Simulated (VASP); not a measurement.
# Fe (Im-3m) in VASP: notebook, part 2 of 2

VASP 6.6.1.

## 9. Equation of state, PBEsol, collinear spin, ferromagnetic start, 11.30 Å³/atom (volume scaled by 0.94)

File INCAR:

```
SYSTEM = Fe
ALGO = Normal ; EDIFF = 1E-7
ENCUT = 520 ; GGA = PS
ISIF = 2 ; ISMEAR = -1
ISPIN = 2 ; LASPH = .True.
LCHARG = .False. ; LMAXMIX = 4
LORBIT = 11 ; LREAL = .False.
LWAVE = .False. ; MAGMOM = 3
NBANDS = 14 ; NELM = 100
PREC = Accurate ; SIGMA = 0.05
```

File KPOINTS:

```
k-points
0
Gamma
  13 13 13
  0 0 0
```

File POSCAR:

```
Fe
1.0
   -1.4135427549      1.4135427549      1.4135427549
    1.4135427549     -1.4135427549      1.4135427549
    1.4135427549      1.4135427549     -1.4135427549
Fe
1
Direct
    0.0000000000      0.0000000000      0.0000000000
```

Potentials or basis: VASP PAW PBE potentials, release 64 (Fe).

On the command line:

```console
> cat potpaw_PBE.64/Fe/POTCAR > POTCAR
> mpirun -np 1 vasp_std > vasp.out
```

Run time: 15 s. Hardware: 1 thread of AMD EPYC 9R45 (Zen 5), shared host; peak memory 0.11 GiB.

The run converged. Its results:

```yaml
Free_energy: -8.9068 eV
Pressure: -9.3 GPa
Band_gap_on_the_k_mesh: none (metal or under the smearing width)
Net_moment: 2.13 μB per cell
Site_moments: Fe +2.12 μB
Valence_electrons_inside_the_program's_atomic_spheres: Fe 7.28
```

Caveat: the PAW data sets were made with another functional, which shifts forces and pressure a little.

## 10. Equation of state, PBEsol, collinear spin, ferromagnetic start, 11.54 Å³/atom (volume scaled by 0.96)

INCAR is that of step 9.

KPOINTS is that of step 9.

File POSCAR:

```
Fe
1.0
   -1.4234976093      1.4234976093      1.4234976093
    1.4234976093     -1.4234976093      1.4234976093
    1.4234976093      1.4234976093     -1.4234976093
Fe
1
Direct
    0.0000000000      0.0000000000      0.0000000000
```

On the command line:

```console
> cat potpaw_PBE.64/Fe/POTCAR > POTCAR
> mpirun -np 1 vasp_std > vasp.out
```

Wall time 15 s (1 thread of AMD EPYC 9R45 (Zen 5), shared host); peak memory 0.1 GiB.

It converged, with:

```yaml
Free_energy: -8.8902 eV
Pressure: -12.8 GPa
Band_gap_on_the_k_mesh: none (metal or under the smearing width)
Net_moment: 2.17 μB per cell
Site_moments: Fe +2.16 μB
Valence_electrons_inside_the_program's_atomic_spheres: Fe 7.24
```

Caveat: the PAW data sets were made with another functional, which shifts forces and pressure a little.

## 11. Equation of state, PBEsol, collinear spin, ferromagnetic start, 11.78 Å³/atom (volume scaled by 0.98)

INCAR is that of step 10.

KPOINTS is that of step 10.

File POSCAR:

```
Fe
1.0
   -1.4333151444      1.4333151444      1.4333151444
    1.4333151444     -1.4333151444      1.4333151444
    1.4333151444      1.4333151444     -1.4333151444
Fe
1
Direct
    0.0000000000      0.0000000000      0.0000000000
```

On the command line:

```console
> cat potpaw_PBE.64/Fe/POTCAR > POTCAR
> mpirun -np 1 vasp_std > vasp.out
```

Wall time 16 s (1 thread of AMD EPYC 9R45 (Zen 5), shared host); peak memory 0.11 GiB.

The run converged. Its results:

```
Free energy                                           : -8.8689 eV
Pressure                                              : -15.4 GPa
Band gap on the k mesh                                : none (metal or under the smearing width)
Net moment                                            : 2.22 μB per cell
Site moments                                          : Fe +2.22 μB
Valence electrons inside the program's atomic spheres : Fe 7.20
```

Caveat: the PAW data sets were made with another functional, which shifts forces and pressure a little.

## 12. Equation of state, PBEsol, collinear spin, ferromagnetic start, 12.26 Å³/atom (volume scaled by 1.02)

INCAR is that of step 11.

KPOINTS is that of step 11.

File POSCAR:

```
Fe
1.0
   -1.4525565699      1.4525565699      1.4525565699
    1.4525565699     -1.4525565699      1.4525565699
    1.4525565699      1.4525565699     -1.4525565699
Fe
1
Direct
    0.0000000000      0.0000000000      0.0000000000
```

Potentials or basis: VASP PAW PBE potentials, release 64 (Fe).

On the command line:

```console
> cat potpaw_PBE.64/Fe/POTCAR > POTCAR
> mpirun -np 1 vasp_std > vasp.out
```

Run time: 20 s. Hardware: 1 thread of AMD EPYC 9R45 (Zen 5), shared host; peak memory 0.11 GiB.

The run converged. Its results:

- Free energy: -8.8169 eV
- Pressure: -19.0 GPa
- Band gap on the k mesh: none (metal or under the smearing width)
- Net moment: 2.36 μB per cell
- Site moments: Fe +2.36 μB
- Valence electrons inside the program's atomic spheres: Fe 7.12

Caveat: the PAW data sets were made with another functional, which shifts forces and pressure a little.

## 13. Equation of state, PBEsol, collinear spin, ferromagnetic start, 12.50 Å³/atom (volume scaled by 1.04)

INCAR is that of step 12.

KPOINTS is that of step 12.

File POSCAR:

```
Fe
1.0
   -1.4619890197      1.4619890197      1.4619890197
    1.4619890197     -1.4619890197      1.4619890197
    1.4619890197      1.4619890197     -1.4619890197
Fe
1
Direct
    0.0000000000      0.0000000000      0.0000000000
```

On the command line:

```console
> cat potpaw_PBE.64/Fe/POTCAR > POTCAR
> mpirun -np 1 vasp_std > vasp.out
```

It took 20 s on 1 thread of AMD EPYC 9R45 (Zen 5), shared host; peak memory 0.12 GiB.

The run converged. Its results:

- Free energy: -8.7874 eV
- Pressure: -20.1 GPa
- Band gap on the k mesh: none (metal or under the smearing width)
- Net moment: 2.44 μB per cell
- Site moments: Fe +2.44 μB
- Valence electrons inside the program's atomic spheres: Fe 7.09

Caveat: the PAW data sets were made with another functional, which shifts forces and pressure a little.

## 14. Equation of state, PBEsol, collinear spin, ferromagnetic start, 12.74 Å³/atom (volume scaled by 1.06)

INCAR is that of step 13.

KPOINTS is that of step 13.

File POSCAR:

```
Fe
1.0
   -1.4713013028      1.4713013028      1.4713013028
    1.4713013028     -1.4713013028      1.4713013028
    1.4713013028      1.4713013028     -1.4713013028
Fe
1
Direct
    0.0000000000      0.0000000000      0.0000000000
```

On the command line:

```console
> cat potpaw_PBE.64/Fe/POTCAR > POTCAR
> mpirun -np 1 vasp_std > vasp.out
```

Run time: 20 s. Hardware: 1 thread of AMD EPYC 9R45 (Zen 5), shared host; peak memory 0.12 GiB.

The run converged. Its results:

- Free energy: -8.7571 eV
- Pressure: -20.5 GPa
- Band gap on the k mesh: none (metal or under the smearing width)
- Net moment: 2.54 μB per cell
- Site moments: Fe +2.54 μB
- Valence electrons inside the program's atomic spheres: Fe 7.06

Caveat: the PAW data sets were made with another functional, which shifts forces and pressure a little.

## 15. Equation of state, PBEsol, collinear spin, ferromagnetic start

Potentials or basis: VASP PAW PBE potentials, release 64 (Fe).

No new run: the results of the series are fitted here.

Results:

```yaml
Equilibrium_volume: "10.84 Å³/atom (rough: see the caveat)"
Bulk_modulus: 266 GPa (rough)
```

Energy against volume, from the lowest point:
```csv
volume (Å³/atom),energy (meV/atom)
11.298,0.00
11.538,16.63
11.778,37.89
12.019,62.56
12.259,89.89
12.499,119.34
12.740,149.73
```

Caveat: the fit is doubtful: noisy points or a state that changes with volume; the minimum lies near or beyond the end of the volumes run; the PAW data sets were made with another functional, which shifts forces and pressure a little.
